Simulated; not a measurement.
**From the elastic tensor of ZrS to moduli and sound speeds**

These are results of DFT PBEsol, scalar-relativistic, plane waves, PAW, not measurements. Plane waves to 420 eV; Γ-centred k mesh 14×14×14; Fermi-Dirac smearing of 0.15 eV. No spin polarisation.

It takes space group Fm-3m (No. 225, cubic). Conventional cell: a = 5.169 Å, b = 5.169 Å, c = 5.169 Å, α = 90.00°, β = 90.00°, γ = 90.00°. Around Zr (site symmetry m-3m) lie 6 S at 2.58 Å. S (site symmetry m-3m) is surrounded by 6 Zr at 2.58 Å.

In a metal, frequencies and elastic constants depend on the k mesh and the smearing, soft modes and shear constants most. A semilocal functional can close a gap that the real compound has.

Relaxed-ion constants (GPa, on the Cartesian axes of the calculation):
```
347.8  46.1  46.1   0.0   0.0   0.0
 46.1 347.8  46.1   0.0   0.0   0.0
 46.1  46.1 347.8   0.0   0.0   0.0
  0.0   0.0   0.0  25.5   0.0   0.0
  0.0   0.0   0.0   0.0  25.5   0.0
  0.0   0.0   0.0   0.0   0.0  25.5
```

Density 5.929 g/cm³; 2 atoms in 34.53 Å³.

The values that follow are for a polycrystal of randomly turned grains, by Hill's mean where one number stands. In a crystal this anisotropic the Voigt and Reuss bounds lie far apart, so Hill's mean and the sound speeds and Debye temperature from it are rough.

With S = C⁻¹: B_V = (C11+C22+C33+2(C12+C13+C23))/9, G_V = (C11+C22+C33−C12−C13−C23+3(C44+C55+C66))/15, 1/B_R = S11+S22+S33+2(S12+S13+S23), 15/G_R = 4(S11+S22+S33−S12−S13−S23)+3(S44+S55+S66); Hill is their mean. Then v_l = √((B+4G/3)/ρ), v_t = √(G/ρ), v_m = [(2/v_t³+1/v_l³)/3]^(−1/3) and Θ = (ħ/k_B)·v_m·(6π²n/V)^(1/3) for n atoms in the volume V; E = 9BG/(3B+G), ν = (3B−2G)/(2(3B+G)) and A^U = 5G_V/G_R + B_V/B_R − 6.

```json
{
 "Bulk modulus, Voigt / Reuss / Hill": "146.7 / 146.7 / 146.7 GPa",
 "Shear modulus, Voigt / Reuss / Hill": "75.7 / 38.2 / 56.9 GPa",
 "Young's modulus": "151 GPa",
 "Poisson ratio": "0.328",
 "Pugh ratio B/G": "2.58 (over 1.75, the rule of thumb for ductile)",
 "Universal anisotropy index": "4.89",
 "Longitudinal and transverse sound speeds": "6127 and 3099 m/s",
 "Debye temperature from the mean sound speed": "400 K"
}
```

The cubic tensor is very stiff against stretching along the Zr–S–Zr axes (C11 = 347.8 GPa) but soft against shear of the cube faces (C44 = 25.5 GPa). This follows from the rocksalt geometry: axial strain directly changes the length of the straight, σ-bonded Zr d–S p contacts, whereas C44 shear mainly bends right angles and leaves those lengths unchanged to first order. Young's modulus is therefore largest along ⟨100⟩ and smallest along ⟨111⟩. C12 exceeds C44, so purely central pair forces cannot describe the lattice; partly filled Zr d states probably contribute to this.

The Pugh ratio stays above its threshold even with the Voigt shear modulus, but it reflects one easy shear rather than uniformly weak resistance to shape change, and is thin evidence for real ductility, which depends on dislocations and cleavage. The constants satisfy the cubic stability conditions, so the crystal resists every small homogeneous strain; this doesn't exclude phonon instabilities at finite wavevector or a competing structure of lower energy.

Cost: a run of the PBEsol elastic-constant calculation behind this (2 atoms in its input) took 38 s of wall time on one thread of Intel Xeon 6975P-C (Granite Rapids), with a peak memory of 0.54 GiB. Launch command: `dft run input.yaml --threads 1 --pin off --max-ram 3072MiB --backend cpu --events-out ev --progress --plain --runs-dir out`. The host was shared, and the program was a development build.
